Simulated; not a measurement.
# Does relaxation matter for the field gradients of ScAl₃C₃?

Start: an entry of the Crystallography Open Database (COD), atoms as given.

```cif
data_ScAl3C3
_symmetry_space_group_name_H-M 'P6_3/mmc'
_symmetry_Int_Tables_number 194
_cell_length_a 3.3550
_cell_length_b 3.3550
_cell_length_c 16.7760
_cell_angle_alpha 90.000
_cell_angle_beta 90.000
_cell_angle_gamma 120.000
loop_
_atom_site_label
_atom_site_type_symbol
_atom_site_symmetry_multiplicity
_atom_site_Wyckoff_symbol
_atom_site_fract_x
_atom_site_fract_y
_atom_site_fract_z
Sc Sc 2 a 0.0000 0.0000 0.0000
Al3 Al 4 f 0.3333 0.6667 0.1293
Al7 Al 2 d 0.3333 0.6667 0.7500
C9 C 2 c 0.3333 0.6667 0.2500
C11 C 4 f 0.3333 0.6667 0.5876
```

One atom of each set is listed.

Level of theory: DFT, PBE, plane waves and PAW, scalar-relativistic, 420 eV cutoff, Γ-centred 11×11×2 k-points, Fermi–Dirac smearing 0.05 eV.

The largest force at the start is 0.23 eV/Å. Relaxing the ions at fixed cell moves them by 0.020 Å at most (atom 11, C) and 0.011 Å rms. End positions:

Sc (0.0000, 0.0000, 0.0000)
Al3 (0.3333, 0.6667, 0.1290)
Al7 (0.3333, 0.6667, 0.7500)
C9 (0.3333, 0.6667, 0.2500)
C11 (0.3333, 0.6667, 0.5864)

| site | moved (Å) | first shell before | first shell after | V_zz before (10²¹ V/m²) | η before |
| --- | --- | --- | --- | --- | --- |
| Sc | 0.000 | 6 C at 2.43 Å | 6 C at 2.42 Å | -0.037 | 0.00 |
| Al3 | 0.005 | 4 C at 2.02–2.06 Å | 4 C at 2.03–2.06 Å | -0.19 | 0.00 |
| Al7 | 0.000 | 3 C at 1.94 Å | 3 C at 1.94 Å | 7.40 | 0.00 |
| C9 | 0.000 | 5 Al at 1.94–2.02 Å | 5 Al at 1.94–2.03 Å | 1.11 | 0.00 |
| C11 | 0.020 | 3 Al at 2.06 Å, 3 Sc at 2.43 Å | 3 Al at 2.06 Å, 3 Sc at 2.42 Å | 0.13 | 0.00 |

(1) How do the gradients change?

Results:

(1) 

```json
{"site": "Sc", "V_zz after": "0.033", "η after": "0.00", "change of V_zz": "+0.07"}
{"site": "Al3", "V_zz after": "-0.18", "η after": "0.00", "change of V_zz": "+0.01"}
{"site": "Al7", "V_zz after": "7.43", "η after": "0.00", "change of V_zz": "+0.03"}
{"site": "C9", "V_zz after": "1.14", "η after": "0.00", "change of V_zz": "+0.03"}
{"site": "C11", "V_zz after": "0.12", "η after": "0.00", "change of V_zz": "-0.01"}
```

The largest change of V_zz is on Sc, from -0.037 to 0.033. V_zz changes sign on Sc (same axis).

The run finds no gap above 0.1 eV (a metal, or nearly one), so the gradients can move by 10 % or more with the k-mesh. Semilocal functionals make gaps too small and can close them, so the real compound need not be a metal.

Of two timed runs behind this (inputs of 14 atoms), the shorter took 19 s of wall time and the longer 37 s, on one thread of Arm Neoverse V2. Launch command: `dft run input.yaml --threads 1 --pin off --max-ram 2560MiB --backend cpu --events-out ev --progress --plain --runs-dir out`. The hosts were shared, and the program was a development build.
